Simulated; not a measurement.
# Zr7N4O8: gradients and densities at the nuclei, part 2 of 2

What field gradients would nuclear probes meet in Zr7N4O8? The gradients are computed first, then checked by further runs. The cell is a computed entry of the Materials Project. Planned: a single point, then r2SCAN.

DFT, PBE, plane-wave PAW, default files, scalar-relativistic, as far as a step names no other.

## 3. Functional r2SCAN

File input.yaml:

```yaml
crystal:
  lattice:
    - [6.274436, 0.0, 0.0]
    - [-1.010738, 6.214777, 0.0]
    - [-1.024998, -1.255637, 6.15913]
  atoms:
    - { symbol: Zr, position: [0.400291, 0.700069, 0.870381] }
    - { symbol: Zr, position: [0.995451, 0.009113, 0.01323] }
    - { symbol: Zr, position: [0.134066, 0.599816, 0.317834] }
    - { symbol: Zr, position: [0.311475, 0.127111, 0.592303] }
    - { symbol: Zr, position: [0.704725, 0.867165, 0.38294] }
    - { symbol: Zr, position: [0.857474, 0.381876, 0.703365] }
    - { symbol: Zr, position: [0.615602, 0.291671, 0.143524] }
    - { symbol: "N", position: [0.580287, 0.177998, 0.435101] }
    - { symbol: "N", position: [0.670905, 0.93085, 0.062888] }
    - { symbol: "N", position: [0.073965, 0.922974, 0.324669] }
    - { symbol: "N", position: [0.938019, 0.33806, 0.070698] }
    - { symbol: O, position: [0.817516, 0.568578, 0.432185] }
    - { symbol: O, position: [0.574498, 0.439132, 0.824174] }
    - { symbol: O, position: [0.172147, 0.411412, 0.573297] }
    - { symbol: O, position: [0.90961, 0.058022, 0.681876] }
    - { symbol: O, position: [0.424726, 0.580867, 0.182247] }
    - { symbol: O, position: [0.426577, 0.807584, 0.580224] }
    - { symbol: O, position: [0.32294, 0.096615, 0.923122] }
    - { symbol: O, position: [0.069593, 0.69082, 0.886043] }
kpoints:
  mp_grid: { grid: [4, 4, 4] }
scf:
  occupations: { method: fermi_dirac, width: 0.02 }
hamiltonian:
  xc: r2scan
  pseudopotentials: { kind: paw }
output:
  forces: true
  stress: true
  populations: true
  efg:
    quadrupole_moments_barn: { Zr: -0.176, "N": 0.02044, O: -0.02558 }
    contact_densities: true
```

The run is started by

```sh
dft run input.yaml --threads 1 --pin off --max-ram 2560MiB --backend cpu --events-out ev --progress --plain --runs-dir out
```

Log:

```text
Warning: RAYON_NUM_THREADS=1 ignored (pool sized by the plan → 1); use --threads N
Zr: output.efg is read without spin–orbit coupling, which moves field gradients at and beside such atoms by some per cent and up to a factor of two; PAW files take it under magnetization.noncollinear and magnetization.spin_orbit
Engine: dft, x86_64-unknown-linux-gnu
Pseudopotentials: kind: paw
Pseudopotential: Zr, paw, valence charge 12, recommended cutoff 500 eV (meta_gga), Zr.paw
Pseudopotential: N, paw, valence charge 5, recommended cutoff 500 eV (meta_gga), N.paw
Pseudopotential: O, paw, valence charge 6, recommended cutoff 500 eV (meta_gga), O.paw
Functional definition: r2SCAN
  parameter k0 = 0.174
  parameter k1 = 0.065
  parameter a1 = 4.9479
  exchange = r2scan_x(k0 = k0, k1 = k1, a1 = a1)
  correlation = r2scan_c
Crystal: 19 atoms, lattice volume = 240.170 Å³
Basis set: ecut = 500 eV, 6083 PW (Γ), exchange–correlation on 192×192×192 points (64 copies of the dense FFT grid, shifted against one another)
Bands: 95, of which v1, the nominal top of the filled ones, is band 76 counted from 1 (75 counted from 0)
Symmetry: 1 space group operations
Space group: P1 (ITA 1), of the structure as read, at distance tolerance 6.2e-5 Å
k-points: 36 of 64 (time reversal used)
Non-local potential: Zr, projectors of the file, l = 0: 3, l = 1: 2, l = 2: 2, l = 3: 2
Non-local potential: N, projectors of the file, l = 0: 2, l = 1: 2, l = 2: 1
Non-local potential: O, projectors of the file, l = 0: 2, l = 1: 2, l = 2: 1
PAW form: soft (Blöchl's): semilocal exchange-correlation on the pseudo side does not see the compensation charge
PAW frozen core: Zr, regenerated for the run's functional (the file was generated under x = pbe(κ = 0.804, μ = 0.2195149727645171), c = pbe(β = 0.06672455060314922))
PAW frozen core: N, regenerated for the run's functional (the file was generated under x = pbe(κ = 0.804, μ = 0.2195149727645171), c = pbe(β = 0.06672455060314922))
PAW frozen core: O, regenerated for the run's functional (the file was generated under x = pbe(κ = 0.804, μ = 0.2195149727645171), c = pbe(β = 0.06672455060314922))
PAW one-centre angular grid: Zr, 590 points (default); XC on 160 Gauss nodes
PAW one-centre angular grid: N, 302 points (default); XC on 160 Gauss nodes
PAW one-centre angular grid: O, 302 points (default); XC on 160 Gauss nodes
Initial density: superposition of atomic densities (neutral atoms: chi_scale 0, normalization atom), corrected by the library's trained network
Initial wavefunctions: pseudopotential atomic-orbital guess
Functional: x = r2scan, c = r2scan; τ floored in thin density (d = 2e-4 eV/Å³)
SCF iter   1: F=—  HF=-35489.332637 eV  |F-HF|=—  |Δ(HF+E_count)|=         —  Δρ=1.48e-2  dr2=6.74e-1  dr2_τ=1.21e0  ethr=1.77e-3  ⟨swp⟩=5.3  Hψ=11438  notcnv=0  defer=202
preconditioner: auto → Resta (q_TF=auto, 2.528 Å⁻¹)  ε∞=3.6  [insulator: Δε(μ)=3.424 eV  Ē_g=17.397 eV  σ=0.020 eV  W_gap=1.00  n_scr=74 (ndim 8)  ℏωp=28.1 eV  f_vac=0.012  D(μ)=0.00/eV (n_scr^D=0)  ε∞_Penn≈3.6]
SCF iter   2: F=—  HF=-35489.623583 eV  |F-HF|=—  |Δ(HF+E_count)|=   2.91e-1  Δρ=6.81e-3  dr2=4.58e-2  dr2_τ=2.63e-2  ethr=4.43e-4  ⟨swp⟩=2.0  Hψ=5873  notcnv=0  defer=490
SCF iter   3: F=—  HF=-35489.622663 eV  |F-HF|=—  |Δ(HF+E_count)|=   9.20e-4  Δρ=2.96e-3  dr2=1.14e-2  dr2_τ=1.33e-3  ethr=3.02e-5  ⟨swp⟩=3.0  Hψ=5860  notcnv=0  defer=490
SCF iter   4: F=—  HF=-35489.622820 eV  |F-HF|=—  |Δ(HF+E_count)|=   1.57e-4  Δρ=5.09e-4  dr2=3.71e-4  dr2_τ=6.78e-5  ethr=7.49e-6  ⟨swp⟩=3.0  Hψ=5860  notcnv=0  defer=490
SCF iter   5: F=—  HF=-35489.622930 eV  |F-HF|=—  |Δ(HF+E_count)|=   1.09e-4  Δρ=2.51e-4  dr2=1.38e-4  dr2_τ=2.12e-5  ethr=2.44e-7  ⟨swp⟩=2.0  Hψ=4638  notcnv=0  defer=490
SCF iter   6: F=—  HF=-35489.622912 eV  |F-HF|=—  |Δ(HF+E_count)|=   1.79e-5  Δρ=6.46e-5  dr2=9.43e-6  dr2_τ=9.46e-7  ethr=9.08e-8  ⟨swp⟩=2.0  Hψ=4597  notcnv=0  defer=490
SCF iter   7: F=—  HF=-35489.622959 eV  |F-HF|=—  |Δ(HF+E_count)|=   4.72e-5  Δρ=2.85e-5  dr2=2.16e-6  dr2_τ=1.56e-7  ethr=6.20e-9  ⟨swp⟩=2.0  Hψ=4658  notcnv=0  defer=490
SCF iter   8: F=—  HF=-35489.622959 eV  |F-HF|=—  |Δ(HF+E_count)|=   2.27e-7  Δρ=1.05e-5  dr2=2.83e-7  dr2_τ=1.87e-8  ethr=1.42e-9  ⟨swp⟩=2.0  Hψ=4340  notcnv=0  defer=490
SCF iter   9: F=-35489.622959 eV  HF=-35489.622959 eV  |F-HF|=5.80e-9  |Δ(HF+E_count)|=   3.49e-8  Δρ=2.71e-6  dr2=1.55e-8  dr2_τ=2.26e-9  ethr=6.58e-11  ⟨swp⟩=11.5  Hψ=14811  notcnv=0
SCF 1 converged in 9 iterations: F = -35489.622959 eV  dr2 = 1.55e-8
SCF converged after 9 iterations
Free energy (F): -35489.622959 eV
Harris-Foulkes:  -35489.622959 eV  (|F-HF|=5.80e-9)
Internal energy: -35489.622959 eV  (E = F + TS)
E sigma→0 (E₀):  -35489.622959 eV
Fermi energy:    12.446014 eV
--- Per-component energies (eV) ---
  E_band       = -767.064363
  E_kinetic    = 4265.886591
  E_local      = -7786.228927  (includes V_loc(G=0)·N_el)
  E_nonlocal   = 1086.980361
  E_hartree    = 2553.810032
  E_xc         = -1928.697469
  E_vxc        = -2677.643143  (∫ρ·V_xc dr)
  E_paw        = -22580.652292  (= ΣΔE_a)
  E_vpaw       = -924.419490  (= ΣTr[D̂ρ^β])
  E_aug_tail   = 0.008445  (compensation charges beyond the density's cutoff)
  E_vtau       = 160.726378  (kinetic-family band-sum trace: ∫τ·v_τ [+ j·A + Jᵃ·Aᵃ] dr)
  E_ewald      = -11099.202722
  E_core_change = -1.526977  (= ΣΔE_core)
  E_smearing   = -0.000000  (= −TS)
  E_closure    = 0.000000  (closes the sum)
  Σ components = -35489.622959   (vs F -35489.622959, Δ=0.00e0)
--- Forces (eV/Å), atoms counted from 1 ---
  atom   1  Zr     0.08172597     0.01849087    -0.02507912
  atom   2  Zr    -0.03152432    -0.02185565    -0.15909046
  atom   3  Zr    -0.02236993    -0.05081019     0.02530037
  atom   4  Zr    -0.01594556     0.01298192    -0.02001087
  atom   5  Zr     0.02127477     0.01105361     0.11026870
  atom   6  Zr    -0.03681279     0.04228708    -0.01168678
  atom   7  Zr    -0.04031882    -0.03856277    -0.01024459
  atom   8  N      0.02352539    -0.05770586    -0.00433930
  atom   9  N      0.05506533    -0.09781956     0.06284977
  atom  10  N      0.10295505    -0.05740474    -0.03796759
  atom  11  N     -0.07489402    -0.08885055     0.11350060
  atom  12  O      0.10216197     0.07341539    -0.10389266
  atom  13  O      0.05077088    -0.01368272    -0.01071613
  atom  14  O     -0.00940621    -0.06847778     0.04187535
  atom  15  O     -0.07754063     0.14204887     0.03943366
  atom  16  O     -0.08854724     0.12456725    -0.03763738
  atom  17  O     -0.17663705    -0.00687876     0.12121867
  atom  18  O     -0.00912300     0.03107701    -0.05969131
  atom  19  O      0.14560812     0.04610443    -0.03412738
  max |Σ_I F_I| component: 3.64e-5 eV/Å
--- Stress (GPa, compression-positive) ---
       -6.973778       0.078691       0.060474
        0.078691      -6.847042       0.045688
        0.060474       0.045687      -6.842089
  P = ⅓ Tr σ = -6.8876 GPa (-68.876 kbar)
--- PAW observables at the nuclei: V_zz in 10²¹ V/m², potentials from the cell's mean, atoms counted from 1 ---
  atom   1  Zr V_zz =    +9.042539   η = 0.6128   by run symmetry: allowed   C_q = -38.4820 MHz
            electrostatic potential = -5924.402965 V   contact ρ = 490168.541716 e/Å³
  atom   2  Zr V_zz =   +12.863720   η = 0.1221   by run symmetry: allowed   C_q = -54.7436 MHz
            electrostatic potential = -5925.191512 V   contact ρ = 490169.610267 e/Å³
  atom   3  Zr V_zz =    +8.632668   η = 0.5783   by run symmetry: allowed   C_q = -36.7377 MHz
            electrostatic potential = -5924.558118 V   contact ρ = 490167.859445 e/Å³
  atom   4  Zr V_zz =    +4.921409   η = 0.9244   by run symmetry: allowed   C_q = -20.9438 MHz
            electrostatic potential = -5924.586509 V   contact ρ = 490168.380567 e/Å³
  atom   5  Zr V_zz =    +8.008114   η = 0.7431   by run symmetry: allowed   C_q = -34.0798 MHz
            electrostatic potential = -5924.618723 V   contact ρ = 490164.578137 e/Å³
  atom   6  Zr V_zz =    +4.095786   η = 0.8006   by run symmetry: allowed   C_q = -17.4303 MHz
            electrostatic potential = -5924.311801 V   contact ρ = 490166.520162 e/Å³
  atom   7  Zr V_zz =    +4.966789   η = 0.8594   by run symmetry: allowed   C_q = -21.1370 MHz
            electrostatic potential = -5924.611297 V   contact ρ = 490165.024970 e/Å³
  atom   8  N  V_zz =    +1.378535   η = 0.0699   by run symmetry: allowed   C_q = +0.6813 MHz
            electrostatic potential = -520.206928 V   contact ρ = 1411.711209 e/Å³
  atom   9  N  V_zz =    -1.862524   η = 0.7866   by run symmetry: allowed   C_q = -0.9205 MHz
            electrostatic potential = -520.170775 V   contact ρ = 1411.832860 e/Å³
  atom  10  N  V_zz =    -1.747070   η = 0.8820   by run symmetry: allowed   C_q = -0.8635 MHz
            electrostatic potential = -520.130205 V   contact ρ = 1411.764252 e/Å³
  atom  11  N  V_zz =    -1.788779   η = 0.5938   by run symmetry: allowed   C_q = -0.8841 MHz
            electrostatic potential = -520.177654 V   contact ρ = 1411.834752 e/Å³
  atom  12  O  V_zz =    +1.979092   η = 0.8556   by run symmetry: allowed   C_q = -1.2241 MHz
            electrostatic potential = -627.507720 V   contact ρ = 2151.674026 e/Å³
  atom  13  O  V_zz =    +2.190537   η = 0.6348   by run symmetry: allowed   C_q = -1.3549 MHz
            electrostatic potential = -627.427994 V   contact ρ = 2151.718108 e/Å³
  atom  14  O  V_zz =    +1.901957   η = 0.4763   by run symmetry: allowed   C_q = -1.1764 MHz
            electrostatic potential = -627.332056 V   contact ρ = 2151.577649 e/Å³
  atom  15  O  V_zz =    +1.430983   η = 0.4323   by run symmetry: allowed   C_q = -0.8851 MHz
            electrostatic potential = -627.601440 V   contact ρ = 2151.919676 e/Å³
  atom  16  O  V_zz =    +2.081893   η = 0.8928   by run symmetry: allowed   C_q = -1.2877 MHz
            electrostatic potential = -627.381372 V   contact ρ = 2151.633898 e/Å³
  atom  17  O  V_zz =    +1.896223   η = 0.4265   by run symmetry: allowed   C_q = -1.1729 MHz
            electrostatic potential = -627.368394 V   contact ρ = 2151.677656 e/Å³
  atom  18  O  V_zz =    +1.868637   η = 0.6215   by run symmetry: allowed   C_q = -1.1558 MHz
            electrostatic potential = -627.578030 V   contact ρ = 2151.806865 e/Å³
  atom  19  O  V_zz =    +1.935710   η = 0.6401   by run symmetry: allowed   C_q = -1.1973 MHz
            electrostatic potential = -627.625158 V   contact ρ = 2151.962116 e/Å³
--- Band table (eV; the first three rows and the last of 36) ---
  k-point 0: bands = ["-38.9862", "-38.9648", "-38.8142", "-38.7749", "-38.7054", "-38.6814", "-38.3637", "-16.6681", "-16.6089", "-16.5443", "-16.5402", "-16.4527", "-16.3953", "-16.3512", "-16.3138", "-16.2827", "-16.2046", "-16.1833", "-16.1621", "-16.0922", "-16.0683", "-16.0113", "-15.9875", "-15.9642", "-15.9210", "-15.8375", "-15.7220", "-15.7160", "-7.9308", "-7.3203", "-7.2411", "-6.9855", "-6.9623", "-6.9111", "-6.8177", "-6.7344", "-1.9797", "-1.7945", "-1.6901", "-1.5808", "5.8753", "5.9663", "6.0539", "6.2150", "6.3011", "6.3793", "6.6383", "6.7689", "6.9216", "6.9476", "7.0187", "7.1121", "7.2963", "7.3870", "7.5254", "7.6535", "7.7689", "7.8145", "7.9790", "8.2279", "8.3477", "8.4686", "8.7726", "8.9298", "9.0207", "9.0942", "9.1775", "9.3686", "9.4651", "9.7592", "9.8131", "10.0446", "10.0481", "10.3288", "10.5752", "10.8050", "14.0503", "14.2200", "14.5230", "14.5366", "14.9180", "14.9983", "15.0955", "15.2392", "15.4825", "15.6190", "15.7999", "15.9210", "16.0781", "16.1882", "16.3211", "16.4303", "16.6173", "16.7725", "16.9316"]
  k-point 1: bands = ["-38.9857", "-38.9648", "-38.8145", "-38.7748", "-38.7058", "-38.6812", "-38.3638", "-16.6799", "-16.6165", "-16.5521", "-16.5101", "-16.4535", "-16.3781", "-16.3685", "-16.3248", "-16.2558", "-16.2059", "-16.1820", "-16.1528", "-16.0863", "-16.0703", "-16.0295", "-15.9912", "-15.9691", "-15.9190", "-15.8330", "-15.7302", "-15.7214", "-7.8380", "-7.3771", "-7.2532", "-7.0361", "-6.9341", "-6.8961", "-6.8132", "-6.7504", "-2.0145", "-1.7807", "-1.7011", "-1.5797", "5.9004", "6.0089", "6.0511", "6.1994", "6.3450", "6.4063", "6.5353", "6.6782", "6.8584", "6.9576", "7.0792", "7.2124", "7.3067", "7.3537", "7.5037", "7.5955", "7.7791", "7.9482", "8.0648", "8.2959", "8.3930", "8.5068", "8.6053", "8.8228", "8.9903", "9.0598", "9.1834", "9.3055", "9.6113", "9.7114", "9.8162", "10.0104", "10.1549", "10.3102", "10.5029", "10.7426", "14.1223", "14.3189", "14.5730", "14.6264", "14.9481", "14.9937", "15.2490", "15.3862", "15.4388", "15.5578", "15.6683", "15.7748", "16.0623", "16.1880", "16.3598", "16.4129", "16.6060", "16.7580", "17.0486"]
  k-point 2: bands = ["-38.9851", "-38.9648", "-38.8149", "-38.7747", "-38.7061", "-38.6811", "-38.3639", "-16.6963", "-16.6138", "-16.5666", "-16.4940", "-16.4424", "-16.3771", "-16.3334", "-16.3139", "-16.2638", "-16.2310", "-16.1815", "-16.1350", "-16.1009", "-16.0634", "-16.0374", "-16.0060", "-15.9710", "-15.9185", "-15.8241", "-15.7416", "-15.7211", "-7.7036", "-7.4772", "-7.2593", "-7.0617", "-6.9504", "-6.8631", "-6.8035", "-6.7743", "-2.0512", "-1.7711", "-1.6990", "-1.5853", "5.8894", "5.9687", "6.0673", "6.2152", "6.2832", "6.5149", "6.5478", "6.7336", "6.8202", "6.9926", "7.0635", "7.1124", "7.2421", "7.4145", "7.5675", "7.7533", "7.8113", "7.9707", "8.1235", "8.1537", "8.3655", "8.4453", "8.6456", "8.7037", "8.8359", "9.2013", "9.2791", "9.3171", "9.4958", "9.7277", "9.8272", "9.9640", "10.2431", "10.3642", "10.4171", "10.6811", "14.1743", "14.3724", "14.6322", "14.7326", "14.9879", "15.0614", "15.2075", "15.3270", "15.3856", "15.6782", "15.8333", "15.8605", "15.9085", "16.2131", "16.3238", "16.3915", "16.5912", "16.7722", "16.9084"]
  k-point 35: bands = ["-38.9827", "-38.9662", "-38.8124", "-38.7765", "-38.7025", "-38.6863", "-38.3642", "-16.6495", "-16.6283", "-16.5945", "-16.5053", "-16.4613", "-16.3964", "-16.3595", "-16.2887", "-16.2338", "-16.1985", "-16.1465", "-16.1281", "-16.1050", "-16.0572", "-16.0403", "-16.0110", "-15.9852", "-15.9566", "-15.8111", "-15.7417", "-15.7384", "-7.5045", "-7.2393", "-7.2152", "-7.2004", "-7.0745", "-6.9753", "-6.8937", "-6.7727", "-1.9916", "-1.8287", "-1.7699", "-1.6504", "5.9879", "6.1054", "6.1476", "6.3298", "6.4095", "6.5109", "6.5661", "6.7109", "6.7831", "6.8430", "6.9271", "7.0455", "7.1962", "7.3113", "7.4988", "7.5991", "7.7398", "7.8847", "8.0348", "8.0817", "8.2987", "8.3735", "8.5876", "8.8853", "8.9380", "9.0848", "9.3889", "9.4642", "9.6635", "9.7078", "9.8340", "10.1396", "10.2751", "10.3542", "10.4872", "10.8345", "14.1647", "14.5163", "14.7192", "15.0795", "15.2437", "15.3028", "15.4136", "15.4608", "15.5743", "15.6713", "15.8080", "15.8307", "15.9342", "16.0089", "16.1723", "16.4649", "16.7252", "16.7835", "16.9761"]
--- Löwdin populations: 19 sites ---
  site symbol       q [e]
     0     Zr     10.5252
     1     Zr     10.6642
     2     Zr     10.5827
     3     Zr     10.5924
     4     Zr     10.6022
     5     Zr     10.5226
     6     Zr     10.6265
     7      N      5.8120
     8      N      5.7857
     9      N      5.8332
    10      N      5.8253
    11      O      6.7445
    12      O      6.7375
    13      O      6.7530
    14      O      6.7229
    15      O      6.7677
    16      O      6.7480
    17      O      6.7580
    18      O      6.7436
  spilling = 0.004293 (of n_electrons = 152.000000)
```

Run time: 2.6 min. Hardware: 1 thread of Intel Xeon Platinum 8375C at 2.90GHz (Ice Lake), shared host; peak memory 1.3 GiB.

The run ends with gap on the mesh 3.22 eV, largest force 0.214 eV/Å, pressure -6.9 GPa.

Against step 2 (V_zz in 10²¹ V/m²; 11 of 19 rows, with the four largest changes of size):

| site | atoms | V_zz, PBE | V_zz, r2SCAN | η, PBE | η, r2SCAN |
| --- | --- | --- | --- | --- | --- |
| Zr1 | 1 | 8.81 | 9.04 | 0.64 | 0.61 |
| Zr2 | 2 | 12.78 | 12.86 | 0.13 | 0.12 |
| Zr3 | 3 | 8.55 | 8.63 | 0.60 | 0.58 |
| Zr4 | 4 | -4.60 | 4.92 | 0.97 | 0.92 |
| Zr5 | 5 | 7.88 | 8.01 | 0.75 | 0.74 |
| Zr6 | 6 | 4.02 | 4.10 | 0.83 | 0.80 |
| Zr7 | 7 | 4.95 | 4.97 | 0.90 | 0.86 |
| N8 | 8 | 1.28 | 1.38 | 0.16 | 0.07 |
| N9 | 9 | -1.82 | -1.86 | 0.80 | 0.79 |
| O15 | 15 | 1.26 | 1.43 | 0.51 | 0.43 |
| O18 | 18 | 1.71 | 1.87 | 0.65 | 0.62 |

The sizes of the gradients above 0.15 moved by 5 % in the median, 14 % at the site that moves most (small gradients counted from 0.15; O15, 1.26 to 1.43), with a change of sign at Zr4 (η is near 1 before and after, so this only swaps two nearly equal components). The cutoff follows the datasets, from 420 to 500 eV.

## 4. Spectra that follow from step 2

⁹¹Zr (I = 5/2, Q = -176.0 mb) at 35.2 T, Larmor frequency 139.9 MHz. Second-order quadrupolar shifts of the central transition; chemical shifts are not computed, so all sites share one zero.

| site | count | C_Q (MHz) | η | ν_Q (MHz) | δ_QIS (ppm) |
| --- | --- | --- | --- | --- | --- |
| Zr1 | 1 | -37.5 | 0.64 | 5.63 | -490.6 |
| Zr2 | 1 | -54.4 | 0.13 | 8.16 | -911.8 |
| Zr3 | 1 | -36.4 | 0.60 | 5.46 | -455.4 |
| Zr4 | 1 | 19.6 | 0.97 | 2.94 | -154.7 |
| Zr5 | 1 | -33.5 | 0.75 | 5.03 | -409.6 |
| Zr6 | 1 | -17.1 | 0.83 | 2.57 | -110.2 |
| Zr7 | 1 | -21.1 | 0.90 | 3.16 | -173.1 |

⁹¹Zr central transition, static powder:

(kHz, intensity): (-517.6, 0), (-482.1, 1), (-446.6, 4), (-411.1, 5), (-375.5, 6), (-340.0, 6), (-304.5, 9), (-268.9, 14), (-233.4, 15), (-197.9, 16), (-162.4, 18), (-126.8, 24), (-91.3, 46), (-55.8, 70), (-20.3, 100), (15.3, 92), (50.8, 40), (86.3, 16), (121.9, 13), (157.4, 7), (192.9, 5), (228.4, 6), (264.0, 1), (299.5, 0)

## 5. Summary of results

The summary covers parts 1 to 2.

| quantity | value |
| --- | --- |
| state (step 2) | gap on the mesh 2.85 eV, largest force 0.153 eV/Å, pressure -3.9 GPa |
| V_zz by site, step 2 (10²¹ V/m²) | Zr2 12.78, O13 2.07, N9 -1.82 (the largest of each element) |
| largest C_Q in size, step 2 | 54.4 MHz, ⁹¹Zr at Zr2 |
| step 3 (functional r2SCAN) against step 2 | 5 % in the median, 14 % at the site that moves most (small gradients counted from 0.15; O15, 1.26 to 1.43), with a change of sign at Zr4 (η is near 1 before and after, so this only swaps two nearly equal components) |

What this shows: The largest gradient sits at Zr2 (3 N at 2.10–2.15 Å, 3 O at 2.18–2.23 Å). The atoms are not relaxed at this level (largest force 0.15 eV/Å). Between PBE and r2SCAN the gradients differ by up to 14 % in size at the worst site (5 % in the median). At 35.2 T the ⁹¹Zr line of the largest coupling listed spans about 740 kHz, too broad for magic-angle spinning to narrow; it calls for wide-line methods. The program warns that gradients near heavy atoms lack spin–orbit coupling.

These are semilocal Kohn-Sham gaps, which aren't the measured quantity. Such gaps usually fall short of the measured ones.
